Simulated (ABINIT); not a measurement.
# TbSe: single point with LDA

The system is TbSe.

```
Tb Se
1.0
     0.00000    2.87050    2.87050
     2.87050    0.00000    2.87050
     2.87050    2.87050    0.00000
Tb Se
1 1
Direct
  0.00000 0.00000 0.00000
  0.50000 0.50000 0.50000
```

```
Program             : ABINIT 10.8.3 (patched build)
Task                : single point
Functional          : LDA
Potentials or basis : JTH PAW LDA v2.0
Cutoff              : 408 eV
k mesh              : 6 × 6 × 6
Occupations         : fermi-dirac, width 0.05 eV
Spin                : collinear spin, ferromagnetic start
Starting moments    : [6.0, 0.0] μB
Fine-grid cutoff    : 816.342 eV
```

```json
{
  "Pressure": "-1.6 GPa",
  "Band gap on the k mesh": "none (metal or under the smearing width)",
  "Net moment": "0.06 μB per cell",
  "Site moments": "Tb +0.03; Se -0.00 μB",
  "Valence electrons inside the program's atomic spheres": "Tb 16.67; Se 4.04"
}
```

Levels at points of the mesh, in eV from the Fermi level:
Spin up:
```tsv
k point	band 10	band 11	band 12	band 13	band 14	band 15
(0.00, 0.00, 0.00)	-0.76	-0.76	-0.06	0.57	0.57	0.57
(0.50, 0.00, 0.00)	-0.88	-0.75	-0.12	0.04	0.04	0.12
(0.50, 0.50, 0.00)	-0.86	-0.69	-0.69	0.01	0.12	0.21
```
Spin down:
```csv
k point,band 10,band 11,band 12,band 13,band 14,band 15
"(0.00, 0.00, 0.00)",0.02,0.02,0.02,0.22,0.22,0.22
"(0.50, 0.00, 0.00)",-0.62,-0.58,-0.58,0.07,0.07,0.23
"(0.50, 0.50, 0.00)",-0.77,-0.61,-0.45,-0.45,0.11,0.32
```

It took 58 s on 1 thread of AMD EPYC 9R45 96-Core Processor (Zen 5) (shared host), peak memory 0.12 GiB.

Caveat: the magnetic or orbital state may not be the lowest; the starting moments collapsed, and a magnetic state may lie lower; spin-orbit coupling is left out, which moves the levels of the heavy elements; without U or exact exchange the f levels are misplaced, which can close gaps and shift moments and volumes. The state reached can hang on the start; a lower one may exist.
